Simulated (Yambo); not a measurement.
# AlAs (F-43m) in Yambo: a series of runs

Runs on AlAs. Level: PBE. Tasks: G0W0 quasiparticle levels, optical spectrum, optical spectrum by the Bethe-Salpeter equation.

All numbers are computed with Yambo 5.3.0; they aren't measurements. Logs are shortened: lines on timing, memory, paths and dates and some standing lists are left out, and cuts for length are marked.

### Step 1. The structure

The structure is cubic, space group F-43m (No. 216). The conventional cell has a = 5.661 Å, b = 5.661 Å, c = 5.661 Å, α = 90.00°, β = 90.00°, γ = 90.00°. As (site symmetry -43m) has 4 Al at 2.45 Å as nearest neighbours. Al (site symmetry -43m) is surrounded by 4 As at 2.45 Å.

### Step 2. G0W0 quasiparticle levels, PBE

g0w00.in reads:

```
gw0
dyson
el_el_corr
rim_cut
HF_and_locXC
ppa
em1d
RandQpts= 1000000
RandGvec= 50 RL
EXXRLvcs= 70 Ry
VXCRLvcs= 70 Ry
Chimod= "HARTREE"
% BndsRnXp
 1 | 159 |
%
NGsBlkXp= 6 Ry
% LongDrXp
 1 | 1 | 1 |
%
PPAPntXp= 27.21138 eV
% GbndRnge
 1 | 159 |
%
GTermKind= "BG"
DysSolver= "n"
ExtendOut
% QPkrange
 1 | 1 | 8 | 11 |
 7 | 7 | 8 | 11 |
%
```

scf.in reads:

```
&CONTROL
  calculation = 'scf'
  prefix = 'pwscf'
  outdir = './tmp'
  pseudo_dir = './pseudo'
/
&SYSTEM
  ibrav = 0
  nat = 2
  ntyp = 2
  ecutwfc = 70
  nbnd = 15
  occupations = 'smearing'
  smearing = 'fd'
  degauss = 0.00367493
  force_symmorphic = .true.
/
&ELECTRONS
  conv_thr = 4d-10
  electron_maxstep = 120
  mixing_beta = 0.5
/
ATOMIC_SPECIES
As    74.9216 33_As_15_1.8_2.1_pbe_n_v1.0.upf
Al    26.9815 13_Al_3_1.9_1.9_pbe_n_v1.0.upf
CELL_PARAMETERS angstrom
   0.0000000000    2.8304000000    2.8304000000
   2.8304000000    0.0000000000    2.8304000000
   2.8304000000    2.8304000000    0.0000000000
ATOMIC_POSITIONS crystal
As     0.7500000000    0.7500000000    0.7500000000
Al     0.0000000000    0.0000000000    0.0000000000
K_POINTS automatic
8 8 8 0 0 0
```

nscf.in reads:

```
&CONTROL
  calculation = 'nscf'
  prefix = 'pwscf'
  outdir = './tmp'
  pseudo_dir = './pseudo'
/
&SYSTEM
  ibrav = 0
  nat = 2
  ntyp = 2
  ecutwfc = 70
  nbnd = 159
  occupations = 'fixed'
  force_symmorphic = .true.
/
&ELECTRONS
  conv_thr = 1d-08
  diago_full_acc = .true.
  diago_thr_init = 1d-06
/
ATOMIC_SPECIES
As    74.9216 33_As_15_1.8_2.1_pbe_n_v1.0.upf
Al    26.9815 13_Al_3_1.9_1.9_pbe_n_v1.0.upf
CELL_PARAMETERS angstrom
   0.0000000000    2.8304000000    2.8304000000
   2.8304000000    0.0000000000    2.8304000000
   2.8304000000    2.8304000000    0.0000000000
ATOMIC_POSITIONS crystal
As     0.7500000000    0.7500000000    0.7500000000
Al     0.0000000000    0.0000000000    0.0000000000
K_POINTS automatic
4 4 4 0 0 0
```

Potentials or basis: SPMS 1.0 PBE.

On the command line:

```sh
$ OMP_NUM_THREADS=1 pw.x -in scf.in > scf.out
$ OMP_NUM_THREADS=1 pw.x -in nscf.in > nscf.out
$ cd tmp/pwscf.save; p2y; mv SAVE ../..; cd ../..
$ OMP_NUM_THREADS=1 yambo
$ OMP_NUM_THREADS=1 yambo -F g0w00.in -J g0w00 -C g0w00_out
```

Yambo's report:

```text
[... sections 02.01 to 02.04 as in the set-up run ...]

  [02.05] Energies & Occupations
  ==============================

  [X] === General ===
  [X] Electronic Temperature                        :  0.000000  0.000000 [eV K]
  [X] Bosonic    Temperature                        :  0.000000  0.000000 [eV K]
  [X] Finite Temperature mode                       : no
  [X] El. density                                   :  0.39692E+24 [cm-3]
  [X] Fermi Level                                   :  6.832698 [eV]

  [X] === Gaps and Widths ===
  [X] Conduction Band Min                           :  1.442999 [eV]
  [X] Valence Band Max                              :  0.000000 [eV]
  [X] Filled Bands                                  :   9
  [X] Empty Bands                                   :   10  159
  [X] Direct Gap                                    :  2.049526 [eV]
  [X] Direct Gap localized at k                     :  1
  [X] Indirect Gap                                  :  1.442999 [eV]
  [X] Indirect Gap between kpts                     :   1   7
  [X] Last valence band width                       :  2.820467 [eV]
  [X] 1st conduction band width                     :  2.892637 [eV]

 [03] Transferred momenta grid and indexing
 ==========================================

 IBZ Q-points                                      :   8
 BZ  Q-points                                      :   64

 K/Q-points units:
 rlu = crystal or reduced units; cc = cartesian coordinates; iku = interal k-units

 Q [1]          [rlu]:  0.000000  0.000000  0.000000
 Q [2]          [rlu]:  0.81056E-17  0.81056E-17  0.25000
 Q [3]          [rlu]: -0.16211E-16 -0.16211E-16 -0.50000
 Q [4]          [rlu]: -0.97223E-17  0.25000      0.25000
 Q [5]          [rlu]:  0.15221E-16  0.25000      0.50000
 Q [6]          [rlu]: -0.71722E-16  0.25000     -0.25000
 Q [7]          [rlu]:  0.19445E-16 -0.50000     -0.50000
 Q [8]          [rlu]:  0.250000 -0.500000 -0.250000

 [04] Coloumb potential Random Integration (RIM)
 ===============================================

  [04.01] RIM initialization
  ==========================

  * Diagonal components only detected *

  8 x (sBL volume)        :  0.101316 [a.u.]
  sBZ random points       :  1000000
  Points outside the sBZ  :   7968281
  RL volume               :  0.810531 [a.u.]
  Integrated volume       :  0.813757 [a.u.]

  [04.02] RIM integrals
  =====================

  Gamma point sphere radius             :  0.084562 [a.u.]
  Points outside the sphere             :   800476
  [Int_sBZ(q=0) 1/q^2]*(Vol_sBZ)^(-1/3) =:  7.776341
                                 should be <:  7.795600
[... 135 lines left out ...]
 [WARNING] Response block size in GW reduced to 89      RL (3277    mHa)

  [08.01] G0W0 (W PPA)
  ====================

  [  GW  ] Bands range     :    1  159
  [GW/PPA] G damping       :  0.100000 [eV]

  QP @ state[ 1 ] K range:  1  1
  QP @ state[ 1 ] b range:   8  11
  QP @ state[ 2 ] K range:   7   7
  QP @ state[ 2 ] b range:   8  11
[... 19 lines left out ...]
   :: Time ordering fails/rest    :  0.498989
   :: Mean rel dev of PP cond     :  0.562433
   Current Q-pt index             :   6
   :: PP condition fails/total    :  0.564070
   :: Time ordering fails/rest    :  0.500724
   :: Mean rel dev of PP cond     :  0.563686
   Current Q-pt index             :   7
   :: PP condition fails/total    :  0.526449
   :: Time ordering fails/rest    :  0.500400
   :: Mean rel dev of PP cond     :  0.526098
   Current Q-pt index             :   8
   :: PP condition fails/total    :  0.548163
   :: Time ordering fails/rest    :  0.501816
   :: Mean rel dev of PP cond     :  0.547820

  [08.02] QP properties and I/O
  =============================

  Legend (energies in eV)
  - B  : Band       - Eo  : bare energy
  - E  : QP energy  - Z   : Renormalization factor
  - So : Sc(Eo)     - S   : Sc(E)
  - dSp: Sc derivative precision

  - lXC: Local XC (Perdew, Burke & Ernzerhof(X)+Perdew, Burke & Ernzerhof(C))
  -nlXC: non-Local XC (Hartree-Fock)

  QP [eV] @ K [1] (iku):  0.000000  0.000000  0.000000
   B=8 Eo= -0.00 E= -1.30 E-Eo= -1.30 Re(Z)=0.79 Im(Z)=-0.147047E-2 nlXC= -15.7733 lXC= -12.6899 So=  1.43627
   B=9 Eo=  0.00 E= -1.31 E-Eo= -1.31 Re(Z)=0.79 Im(Z)=-0.147047E-2 nlXC= -15.7733 lXC= -12.6899 So=  1.42703
   B=10 Eo=  2.05 E=  1.96 E-Eo= -0.09 Re(Z)=0.80 Im(Z)=-0.144921E-2 nlXC= -8.24066 lXC= -12.0100 So= -3.87614
   B=11 Eo=  4.30 E=  4.27 E-Eo= -0.04 Re(Z)=0.79 Im(Z)=-0.156447E-2 nlXC= -4.91707 lXC= -9.24039 So= -4.36916

  QP [eV] @ K [7] (iku): -0.500000  0.000000  0.000000
   B=8 Eo= -2.17 E= -3.49 E-Eo= -1.32 Re(Z)=0.78 Im(Z)=-0.165296E-2 nlXC= -14.9718 lXC= -11.3154 So=  1.96074
   B=9 Eo= -2.17 E= -3.49 E-Eo= -1.32 Re(Z)=0.78 Im(Z)=-0.165294E-2 nlXC= -14.9719 lXC= -11.3154 So=  1.95631
   B=10 Eo=  1.44 E=  1.47 E-Eo=  0.02 Re(Z)=0.81 Im(Z)=-0.144637E-2 nlXC= -4.72465 lXC= -8.51896 So= -3.76581
   B=11 Eo=  2.31 E=  2.39 E-Eo=  0.08 Re(Z)=0.80 Im(Z)=-0.144593E-2 nlXC= -5.18919 lXC= -9.06583 So= -3.78122

  [WR./g0w00//ndb.QP]-------------------------------------------------------------
   Lattice constants                                :  5.348681  5.348681  5.348681
   Coulomb cutoff potential                         : none
   Electronic Temperature                           :  0.000000 [K]
   Bosonic    Temperature                           :  0.000000 [K]
   Green`s function   energies                      : Perdew, Burke & Ernzerhof(X)+Perdew, Burke & Ernzerhof(C)
   wavefunctions                                    : Perdew, Burke & Ernzerhof(X)+Perdew, Burke & Ernzerhof(C)
   PPA    diel. fun.  energies                      : Perdew, Burke & Ernzerhof(X)+Perdew, Burke & Ernzerhof(C)
   wavefunctions                                    : Perdew, Burke & Ernzerhof(X)+Perdew, Burke & Ernzerhof(C)
   QP tot states                                    :   8
   GW solver                                        : Newton
   GW approximation                                 : PPA
   PPA imaginary Energy                             :  27.21138 ev
   RIM G`s                                          :   51
   RIM random pts                                   :  1000000
   dS/dw steps                                      :  2
   dS/dw step                                       :  0.100000 ev
   X G`s                                            :   89 used
   X G`s                                            :   89 disk
   X bands                                          :    1  159
   X poles                                          :  100.0000 o/o
   X e/h E range                                    : -1.000000 -1.000000 ev
   X Hxc Kernel                                     : HARTREE
   X BZ energy Double Grid                          : no
   X Optical Averaged directions                    : none
   Sc/G bands                                       :    1  159
   Sc/G damping                                     :  0.100000 ev
   Sc bands terminator                              : yes
   Sc terminator kind                               : BG
   Sc Terminator pole                               :  40.81708
   Sx RL components                                 :  3071

   QP @ state[ 1 ] K range                          :  1  1
   QP @ state[ 1 ] b range                          :   8  11
   QP @ state[ 2 ] K range                          :   7   7
   QP @ state[ 2 ] b range                          :   8  11
   GF energies kind                                 : Perdew, Burke & Ernzerhof(X)+Perdew, Burke & Ernzerhof(C)
   GF WF`s kind                                     : Perdew, Burke & Ernzerhof(X)+Perdew, Burke & Ernzerhof(C)
   Xs energies kind                                 : Perdew, Burke & Ernzerhof(X)+Perdew, Burke & Ernzerhof(C)
   Xs WF`s kind                                     : Perdew, Burke & Ernzerhof(X)+Perdew, Burke & Ernzerhof(C)
```

o-g0w00.qp:

```text
# GW solver                                       : Newton
# GW approximation                                : PPA
# PPA imaginary Energy                            :   27.2113800    [ev]
[... 39 lines left out ...]
         7                 10                 1.442999           1.465951           0.022952          -8.518962          -4.724649          -3.765806          -3.771361          -6.550339           0.805981          -0.001446          -13.41121           49.07922
         7                 11                 2.308807           2.385448           0.076641          -9.065833          -5.189193          -3.781221          -3.799999          -6.656317           0.803459          -0.001446          -13.47028           48.86402
#
```

Wall time 3.6 min (1 thread of Arm Neoverse V2, shared host); peak memory 0.44 GiB.

Results:

* Band gap on the k mesh, mean-field level: 1.44 eV, indirect (least direct gap 2.05 eV)
* Quasiparticle gap: 2.77 eV
* Least direct quasiparticle gap: 3.27 eV
* Quasiparticle gap at Γ: 3.27 eV
* Band gap of the same states before the correction: 1.44 eV

Quasiparticle terms (eV):
```
                k point  band  Kohn-Sham level     Vxc      Σx     Σc     Z  result
  (0.000, 0.000, 0.000)     8             0.00  -12.69  -15.77   1.44  0.79   -1.30
  (0.000, 0.000, 0.000)     9             0.00  -12.69  -15.77   1.43  0.79   -1.31
  (0.000, 0.000, 0.000)    10             2.05  -12.01   -8.24  -3.88  0.80    1.96
  (0.000, 0.000, 0.000)    11             4.30   -9.24   -4.92  -4.37  0.79    4.27
(0.000, -0.500, -0.500)     8            -2.17  -11.32  -14.97   1.96  0.78   -3.49
(0.000, -0.500, -0.500)     9            -2.17  -11.32  -14.97   1.96  0.78   -3.49
(0.000, -0.500, -0.500)    10             1.44   -8.52   -4.72  -3.77  0.81    1.47
(0.000, -0.500, -0.500)    11             2.31   -9.07   -5.19  -3.78  0.80    2.39
```

Caveat: the k mesh is coarse (spacing up to 0.48 Å⁻¹), so the values aren't converged; the potentials hold a filled d shell without the s and p states of that shell, which can shift GW gaps by tenths of an eV, either way; this version prints the column dSc/dw multiplied by 27.2; the terminator is approximate in this version, by hundredths of an eV.

### Step 3. Optical spectrum, PBE

optics1.in reads:

```
optics
chi
Chimod= "HARTREE"
% BndsRnXd
 1 | 34 |
%
NGsBlkXd= 3 Ry
% LongDrXd
 1 | 0 | 0 |
%
% QpntsRXd
 1 | 1 |
%
% EnRngeXd
 0 | 20 | eV
%
% DmRngeXd
 0.1 | 0.1 | eV
%
ETStpsXd= 200
```

scf.in is that of step 2.

nscf.in is that of step 2.

Potentials or basis: SPMS 1.0 PBE.

On the command line:

```sh
$ OMP_NUM_THREADS=1 pw.x -in scf.in > scf.out
$ OMP_NUM_THREADS=1 pw.x -in nscf.in > nscf.out
$ cd tmp/pwscf.save; p2y; mv SAVE ../..; cd ../..
$ OMP_NUM_THREADS=1 yambo
$ OMP_NUM_THREADS=1 yambo -F optics1.in -J optics1 -C optics1_out
```

Yambo's report:

```text
[... sections 02.01 to 02.04 as in the set-up run ...]

  [02.05] Energies & Occupations
  ==============================

  [X] === General ===
  [X] Electronic Temperature                        :  0.000000  0.000000 [eV K]
  [X] Bosonic    Temperature                        :  0.000000  0.000000 [eV K]
  [X] Finite Temperature mode                       : no
  [X] El. density                                   :  0.39692E+24 [cm-3]
  [X] Fermi Level                                   :  6.832698 [eV]

  [X] === Gaps and Widths ===
  [X] Conduction Band Min                           :  1.442999 [eV]
  [X] Valence Band Max                              :  0.000000 [eV]
  [X] Filled Bands                                  :   9
  [X] Empty Bands                                   :   10  159
  [X] Direct Gap                                    :  2.049526 [eV]
  [X] Direct Gap localized at k                     :  1
  [X] Indirect Gap                                  :  1.442999 [eV]
  [X] Indirect Gap between kpts                     :   1   7
  [X] Last valence band width                       :  2.820467 [eV]
  [X] 1st conduction band width                     :  2.892637 [eV]

 [03] Transferred momenta grid and indexing
 ==========================================

 IBZ Q-points                                      :   8
 BZ  Q-points                                      :   64

 K/Q-points units:
 rlu = crystal or reduced units; cc = cartesian coordinates; iku = interal k-units

 Q [1]          [rlu]:  0.000000  0.000000  0.000000
 Q [2]          [rlu]:  0.81056E-17  0.81056E-17  0.25000
 Q [3]          [rlu]: -0.16211E-16 -0.16211E-16 -0.50000
 Q [4]          [rlu]: -0.97223E-17  0.25000      0.25000
 Q [5]          [rlu]:  0.15221E-16  0.25000      0.50000
 Q [6]          [rlu]: -0.71722E-16  0.25000     -0.25000
 Q [7]          [rlu]:  0.19445E-16 -0.50000     -0.50000
 Q [8]          [rlu]:  0.250000 -0.500000 -0.250000

 [WARNING] [Xd] User bands 1-34 break level degeneracy

 [04] Dipoles
 ============

  [04.01] Setup: observables and procedures
  =========================================

  [WF-Oscillators/G space/Transverse up loader] Normalization (few states)  min/max  :  0.11932E-16   1.0000

  [WR./optics1//ndb.dipoles]------------------------------------------------------
   Brillouin Zone Q/K grids (IBZ/BZ)                :    8   64    8   64
   RL vectors                                       :   3719 [WF]
   Fragmentation                                    : yes
   Electronic Temperature                           :  0.000000 [K]
   Bosonic    Temperature                           :  0.000000 [K]
   DIP band range                                   :    1   34
   DIP band range limits                            :   9  10
   DIP e/h energy range                             : -1.000000 -1.000000 [eV]
   RL vectors in the sum                            :   3719
   [r,Vnl] included                                 : yes
   Bands ordered                                    : yes
   Direct v evaluation                              : no
   Approach used                                    : G-space v
   Dipoles computed                                 : R V P [G-space]
   Wavefunctions                                    : Perdew, Burke & Ernzerhof(X)+Perdew, Burke & Ernzerhof(C)

  [WARNING] [r,Vnl^pseudo] included in position and velocity dipoles.

  [WARNING] In case H contains other non local terms, these are neglected

 [05] Optics
 ===========

 [X-CG] R(p) Tot o/o(of R):   1124  14400    100
```

It took 81 s on 1 thread of Arm Neoverse V2, shared host; peak memory 0.28 GiB.

What came out:

| Quantity | Value |
| --- | --- |
| Band gap on the k mesh, mean-field level | 1.44 eV, indirect (least direct gap 2.05 eV) |
| Electronic dielectric constant along the field | 14.19 |
| Electronic dielectric constant along the field, independent particles | 15.82 |

Dielectric function (along the field direction of the input):
```csv
energy (eV),real part,imaginary part
0.30,14.30,0.37
1.31,16.85,0.74
2.31,14.79,3.88
3.32,-7.53,14.42
4.42,-28.94,42.40
5.43,0.81,17.20
6.43,-5.54,1.28
7.54,-1.80,1.26
8.54,1.02,2.33
9.55,-3.16,1.95
10.65,-2.30,1.30
11.66,-1.29,0.84
12.66,-0.82,0.25
13.77,-0.61,0.17
14.77,-0.01,0.30
15.78,-0.17,0.32
16.88,0.12,0.25
17.89,0.20,0.15
18.89,0.22,0.35
20.00,0.29,0.12
```

Caveat: the k mesh is coarse (spacing up to 0.48 Å⁻¹), so the values aren't converged; spectra need much finer meshes, so this one isn't converged; these spectra lack excitons. A k mesh can miss the band edges.

(Continued in part 2 of 3.)
